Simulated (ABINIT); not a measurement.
# CuO (Cccm) in ABINIT: reference runs

Reference runs on CuO: the cell as given and a disturbed copy.

Everything below comes from runs of ABINIT 10.8.3 (patched build). Logs are shortened: lines on timing, memory, paths and dates and some standing lists are left out, and cuts for length are marked. The log counts tension as positive stress, the text compression.

## 1. Starting point

Symmetry: Cccm, No. 66, orthorhombic system. Conventional cell: a = 3.982 Å, b = 4.307 Å, c = 5.156 Å, α = 90.00°, β = 90.00°, γ = 90.00°. Cu (site symmetry 2/m) is surrounded by 4 O at 1.95 Å. O (site symmetry 222) is surrounded by 4 Cu at 1.95 Å.

Measurements of this composition are mostly on another form, of space group No. 15.

## 2. Single point, PBE

File run.abi:

```
# Pseudopotentials
pp_dirpath "./"
pseudos "Cu.GGA_PBE-JTH.xml, O.GGA_PBE-JTH.xml"

# Structure
acell 2.9328708085 2.9328708085 5.155928 Angstrom
rprim
     0.6788461306    -0.7342805533     0.0000000000
     0.6788461306     0.7342805533     0.0000000000
     0.0000000000     0.0000000000     1.0000000000
ntypat 2
znucl 29 8
natom 4
typat 1 1 2 2
xred
     0.5000000000     0.0000000000     0.0000000000
     0.0000000000     0.5000000000     0.5000000000
     0.5000000000     0.5000000000     0.2500000000
     0.5000000000     0.5000000000     0.7500000000
chkprim 0
chksymtnons 0
tolsym 1.0e-6

# Plane-wave basis
ecut 26.0
pawecutdg 48.0
pawxcdev 0

# k points
kptopt 1
ngkpt 9 9 5
nshiftk 1
shiftk 0.0 0.0 0.0

# Exchange and correlation
ixc 11

# Bands and occupations
nband 30
occopt 3
tsmear 0.05 eV

# SCF cycle
nstep 100
tolvrs 1.0e-9

# Output
iomode 3
prtwf 0
prteig 0
prtebands 0
enunit 2
prtden 1
prtvha 1
prtvclmb 1
prtpot 1
```

Potentials or basis: JTH PAW PBE v2.0.

The run is started by

```
$ mpirun --bind-to none -np 4 abinit run.abi > log 2>&1
```

run.abo:

```text
.Version 10.8.3 of ABINIT
 Symmetries : space group Cc c m (# 66); Bravais oC (1-face-center ortho.)
================================================================================
 Values of the parameters that define the memory need of the present run
     intxc =       0    ionmov =       0      iscf =      17    lmnmax =      18
     lnmax =       6     mgfft =      48  mpssoang =       3    mqgrid =    3039
     natom =       4  nloc_mem =       2    nspden =       1   nspinor =       1
    nsppol =       1      nsym =       8    n1xccc =       1    ntypat =       2
    occopt =       3   xclevel =       2
       mpw =        1920          nfft =       34992          nkpt =          75
Pmy_natom=         1
 PAW method is used; the additional fine FFT grid is defined by:
   mgfftf=        64    nfftf =     82944
================================================================================
================================================================================

--------------------------------------------------------------------------------
------------- Echo of variables that govern the present computation ------------
--------------------------------------------------------------------------------
 -outvars: echo values of preprocessed input variables --------
            acell      5.5423225907E+00  5.5423225907E+00  9.7432918449E+00 Bohr
              amu      6.35460000E+01  1.59994000E+01
          chkprim           0
      chksymtnons           0
             ecut      2.60000000E+01 Hartree
           enunit           2
                       outvar_i_n : Printing only first  50 k-points.
              ixc          11
                       outvar_i_n : Printing only first  50 k-points.
         kptrlatt        9    0    0      0    9    0      0    0    5
          kptrlen      4.87164592E+01
            natom           4
            nband          30
            ngfft          27      27      48
          ngfftdg          36      36      64
             nkpt          75
            nstep         100
             nsym           8
           ntypat           2
                       prtocc : prtvol=0, do not print more k-points.
           occopt           3
        pawecutdg      4.80000000E+01 Hartree
         pawxcdev           0
        prtebands           0
           prteig           0
           prtpot           1
         prtvclmb           1
           prtvha           1
            prtwf           0
            rprim      6.7884613060E-01 -7.3428055330E-01  0.0000000000E+00
                       6.7884613060E-01  7.3428055330E-01  0.0000000000E+00
                       0.0000000000E+00  0.0000000000E+00  1.0000000000E+00
          spgroup          66
           tolsym      1.00000000E-06
           tolvrs      1.00000000E-09
           tsmear      1.83746611E-03 Hartree
            typat      1  1  2  2
           useylm           1
                       outvars : Printing only first  50 k-points.
           xangst      9.9548399995E-01 -1.0767750000E+00  0.0000000000E+00
                       9.9548399995E-01  1.0767750000E+00  2.5779640000E+00
                       1.9909679999E+00  0.0000000000E+00  1.2889820000E+00
                       1.9909679999E+00  0.0000000000E+00  3.8669460000E+00
            xcart      1.8811921226E+00 -2.0348098492E+00  0.0000000000E+00
                       1.8811921226E+00  2.0348098492E+00  4.8716459224E+00
                       3.7623842453E+00  0.0000000000E+00  2.4358229612E+00
                       3.7623842453E+00  0.0000000000E+00  7.3074688837E+00
             xred      5.0000000000E-01  2.5776934942E-17  0.0000000000E+00
                       2.5776934942E-17  5.0000000000E-01  5.0000000000E-01
                       5.0000000000E-01  5.0000000000E-01  2.5000000000E-01
                       5.0000000000E-01  5.0000000000E-01  7.5000000000E-01
            znucl       29.00000    8.00000

================================================================================

 chkinp: Checking input parameters for consistency.

================================================================================
== DATASET  1 ==================================================================

--- !DatasetInfo
iteration_state: {dtset: 1, }
dimensions: {natom: 4, nkpt: 75, mband: 30, nsppol: 1, nspinor: 1, nspden: 1, mpw: 1920, }
cutoff_energies: {ecut:  26.0, pawecutdg:  48.0, }
electrons: {nelect:   5.00000000E+01, charge:   0.00000000E+00, occopt:   3.00000000E+00, tsmear:   1.83746611E-03, }
meta: {optdriver: 0, ionmov: 0, optcell: 0, iscf: 17, paral_kgb: 0, }
...

 Exchange-correlation functional for the present dataset will be:
  GGA: Perdew-Burke-Ernzerhof functional - ixc=11
  J.P.Perdew, K.Burke, M.Ernzerhof, PRL 77, 3865 (1996)

 Real(R)+Recip(G) space primitive vectors, cartesian coordinates (Bohr,Bohr^-1):
 R(1)=  3.7623842 -4.0696197  0.0000000  G(1)=  0.1328945 -0.1228616  0.0000000
 R(2)=  3.7623842  4.0696197  0.0000000  G(2)=  0.1328945  0.1228616  0.0000000
 R(3)=  0.0000000  0.0000000  9.7432918  G(3)=  0.0000000  0.0000000  0.1026347
 Unit cell volume ucvol=  2.9836830E+02 bohr^3
 Angles (23,13,12)=  9.00000000E+01  9.00000000E+01  9.44929174E+01 degrees

 Coarse grid specifications (used for wave-functions):

 getcut: wavevector=  0.0000  0.0000  0.0000  ngfft=  27  27  48
         ecut(hartree)=     26.000   => boxcut(ratio)=   2.04376

 Fine grid specifications (used for densities):

 getcut: wavevector=  0.0000  0.0000  0.0000  ngfft=  36  36  64
[... 69 lines left out ...]
fermie    :   1.79414471E-01
cartesian_stress_tensor: # hartree/bohr^3
- [ -6.33731341E-05,   0.00000000E+00,   0.00000000E+00, ]
- [  0.00000000E+00,  -2.64205247E-05,   0.00000000E+00, ]
- [  0.00000000E+00,   0.00000000E+00,  -3.46440039E-05, ]
pressure_GPa:   1.2204E+00
xred      :
- [  5.0000E-01,   2.5777E-17,   0.0000E+00, Cu]
- [  2.5777E-17,   5.0000E-01,   5.0000E-01, Cu]
- [  5.0000E-01,   5.0000E-01,   2.5000E-01,  O]
- [  5.0000E-01,   5.0000E-01,   7.5000E-01,  O]
cartesian_forces: # hartree/bohr
- [ -5.24176196E-32,   4.84603577E-32,  -0.00000000E+00, ]
- [ -5.24176196E-32,   4.84603577E-32,  -0.00000000E+00, ]
- [ -2.62088098E-31,  -1.45381073E-31,  -0.00000000E+00, ]
- [  3.66923337E-31,   4.84603577E-32,  -0.00000000E+00, ]
force_length_stats: {min:   7.13863651E-32, max:   3.70109635E-31, mean:   2.03147984E-31, }
...

 Integrated electronic density in atomic spheres:
 ------------------------------------------------
 Atom  Sphere_radius  Integrated_density
    1        2.00090         17.30427286
    2        2.00090         17.30427286
    3        1.41465          4.51126282
    4        1.41465          4.51126282

================================================================================

 ----iterations are completed or convergence reached----

 Mean square residual over all n,k,spin=   11.205E-08; max=  54.218E-06
 reduced coordinates (array xred) for    4 atoms
       0.500000000000      0.000000000000      0.000000000000
       0.000000000000      0.500000000000      0.500000000000
       0.500000000000      0.500000000000      0.250000000000
       0.500000000000      0.500000000000      0.750000000000
 rms dE/dt=  7.8886E-31; max dE/dt=  1.5777E-30; dE/dt below (all hartree)
    1       0.000000000000      0.000000000000      0.000000000000
    2       0.000000000000      0.000000000000      0.000000000000
    3       0.000000000000      0.000000000000      0.000000000000
    4      -0.000000000000     -0.000000000000      0.000000000000

 cartesian coordinates (angstrom) at end:
    1      0.99548399994996    -1.07677500001140     0.00000000000000
    2      0.99548399994996     1.07677500001140     2.57796400000000
    3      1.99096799989992     0.00000000000000     1.28898200000000
    4      1.99096799989992     0.00000000000000     3.86694600000000

 cartesian forces (hartree/bohr) at end:
    1     -0.00000000000000     0.00000000000000    -0.00000000000000
    2     -0.00000000000000     0.00000000000000    -0.00000000000000
    3     -0.00000000000000    -0.00000000000000    -0.00000000000000
    4      0.00000000000000     0.00000000000000    -0.00000000000000
 frms,max,avg= 1.4053440E-31 3.6692334E-31   0.000E+00  0.000E+00  0.000E+00 h/b

 cartesian forces (eV/Angstrom) at end:
    1     -0.00000000000000     0.00000000000000    -0.00000000000000
    2     -0.00000000000000     0.00000000000000    -0.00000000000000
    3     -0.00000000000000    -0.00000000000000    -0.00000000000000
    4      0.00000000000000     0.00000000000000    -0.00000000000000
 frms,max,avg= 7.2265692E-30 1.8867957E-29   0.000E+00  0.000E+00  0.000E+00 e/A
 length scales=  5.542322590735  5.542322590735  9.743291844899 bohr
              =  2.932870808500  2.932870808500  5.155928000000 angstroms
 Fermi (or HOMO) energy (hartree) =   0.17941   Average Vxc (hartree)=  -0.40099
 Eigenvalues (hartree) for nkpt=  75  k points:
 kpt#   1, nband= 30, wtk=  0.00247, kpt=  0.0000  0.0000  0.0000 (reduced coord)
  -3.96317   -3.96316   -2.40095   -2.40094   -2.39972   -2.39951   -2.38876   -2.38874
  -0.54899   -0.50130   -0.11904   -0.02219   -0.01630    0.04340    0.05251    0.05293
   0.05955    0.06998    0.08713    0.09128    0.09311    0.09363    0.09585    0.11018
   0.20132    0.20817    0.23116    0.40338    0.44718    0.66877
      occupation numbers for kpt#   1
   2.00000    2.00000    2.00000    2.00000    2.00000    2.00000    2.00000    2.00000
   2.00000    2.00000    2.00000    2.00000    2.00000    2.00000    2.00000    2.00000
   2.00000    2.00000    2.00000    2.00000    2.00000    2.00000    2.00000    2.00000
   0.00001    0.00000    0.00000    0.00000    0.00000    0.00000
 prteigrs : prtvol=0 or 1, do not print more k-points.

 Fermi (or HOMO) energy (eV) =   4.88212   Average Vxc (eV)= -10.91150
 Eigenvalues (   eV  ) for nkpt=  75  k points:
 kpt#   1, nband= 30, wtk=  0.00247, kpt=  0.0000  0.0000  0.0000 (reduced coord)
-107.84326 -107.84295  -65.33325  -65.33300  -65.29969  -65.29408  -65.00136  -65.00100
 -14.93871  -13.64114   -3.23929   -0.60379   -0.44354    1.18094    1.42899    1.44034
   1.62040    1.90421    2.37088    2.48395    2.53362    2.54772    2.60819    2.99806
   5.47826    5.66447    6.29007   10.97665   12.16852   18.19828
 prteigrs : prtvol=0 or 1, do not print more k-points.

--- !EnergyTerms
iteration_state     : {dtset: 1, }
comment             : Components of total free energy in Hartree
kinetic             :  3.68121939320222E+01
hartree             :  1.11439528983314E+02
xc                  : -1.12839435817856E+01
Ewald energy        : -2.38462816714038E+02
psp_core            :  1.40106959657989E+01
local_psp           : -2.78618722014353E+02
PAW spherical_terms : -6.20524385546296E+01
internal            : -4.28155501983670E+02
'-kT*entropy'       : -7.14894972097616E-04
total_energy        : -4.28156216878642E+02
total_energy_eV     : -1.16507241911027E+04
...

--- !EnergyTermsDC
iteration_state     : {dtset: 1, }
comment             : '"Double-counting" decomposition of free energy'
band_energy         : -4.50421021689208E+01
Ewald energy        : -2.38462816714038E+02
psp_core            :  1.40106959657989E+01
xc_dc               : -1.08112672114467E+02
PAW spherical_terms : -5.05486090017683E+01
internal            : -4.28155504033395E+02
'-kT*entropy'       : -7.14894972097616E-04
total_energy_dc     : -4.28156218928367E+02
total_energy_dc_eV  : -1.16507242468786E+04
...

--- !EnergyTermsWithPAWCore
iteration_state     : {dtset: 1, }
comment             : 'Components of total free energy, including PAW core contributions'
Total energy        : -3.46042681085400E+03
Total energy DC     : -3.46042681290373E+03
Total energy (eV)   : -9.41630105260965E+04
Total energy DC (eV): -9.41630105818724E+04
...

 Cartesian components of stress tensor (hartree/bohr^3)
  sigma(1 1)= -6.33731341E-05  sigma(3 2)=  0.00000000E+00
  sigma(2 2)= -2.64205247E-05  sigma(3 1)=  0.00000000E+00
  sigma(3 3)= -3.46440039E-05  sigma(2 1)=  0.00000000E+00

-Cartesian components of stress tensor (GPa)         [Pressure=  1.2204E+00 GPa]
- sigma(1 1)= -1.86450198E+00  sigma(3 2)=  0.00000000E+00
- sigma(2 2)= -7.77318673E-01  sigma(3 1)=  0.00000000E+00
- sigma(3 3)= -1.01926178E+00  sigma(2 1)=  0.00000000E+00

== END DATASET(S) ==============================================================
================================================================================

 -outvars: echo values of variables after computation  --------
            acell      5.5423225907E+00  5.5423225907E+00  9.7432918449E+00 Bohr
           etotal     -4.2815621893E+02
            fcart     -5.2417619639E-32  4.8460357703E-32 -0.0000000000E+00
                      -5.2417619639E-32  4.8460357703E-32 -0.0000000000E+00
                      -2.6208809820E-31 -1.4538107311E-31 -0.0000000000E+00
                       3.6692333748E-31  4.8460357703E-32 -0.0000000000E+00
            rprim      6.7884613060E-01 -7.3428055330E-01  0.0000000000E+00
                       6.7884613060E-01  7.3428055330E-01  0.0000000000E+00
                       0.0000000000E+00  0.0000000000E+00  1.0000000000E+00
           strten     -6.3373134062E-05 -2.6420524697E-05 -3.4644003892E-05
                       0.0000000000E+00  0.0000000000E+00  0.0000000000E+00
           xangst      9.9548399995E-01 -1.0767750000E+00  0.0000000000E+00
                       9.9548399995E-01  1.0767750000E+00  2.5779640000E+00
                       1.9909679999E+00  0.0000000000E+00  1.2889820000E+00
                       1.9909679999E+00  0.0000000000E+00  3.8669460000E+00
             xred      5.0000000000E-01  2.5776934942E-17  0.0000000000E+00
                       2.5776934942E-17  5.0000000000E-01  5.0000000000E-01
                       5.0000000000E-01  5.0000000000E-01  2.5000000000E-01
                       5.0000000000E-01  5.0000000000E-01  7.5000000000E-01
 Calculation completed.
```

Wall time 55 s (4 MPI ranks of Arm Neoverse V1, shared host); peak memory 0.48 GiB.

Results:

```yaml
Free_energy: -11650.7242 eV
Pressure: 1.2 GPa
Band_gap_on_the_k_mesh: none (metal or under the smearing width)
Valence_electrons_inside_the_program's_atomic_spheres: Cu 17.30; O 4.51
```

Stress tensor (GPa, compression positive):
```
1.86 0.00 0.00
0.00 0.78 0.00
0.00 0.00 1.02
```

Caveat: the run has no spin polarisation; semilocal functionals often make such compounds metallic where correlation or magnetic order opens a gap, which also shifts bond lengths. With open d or f shells a metallic result of PBE can be an artefact of self-interaction; +U or a hybrid may open a gap.

(Part 1 of 2 ends here.)
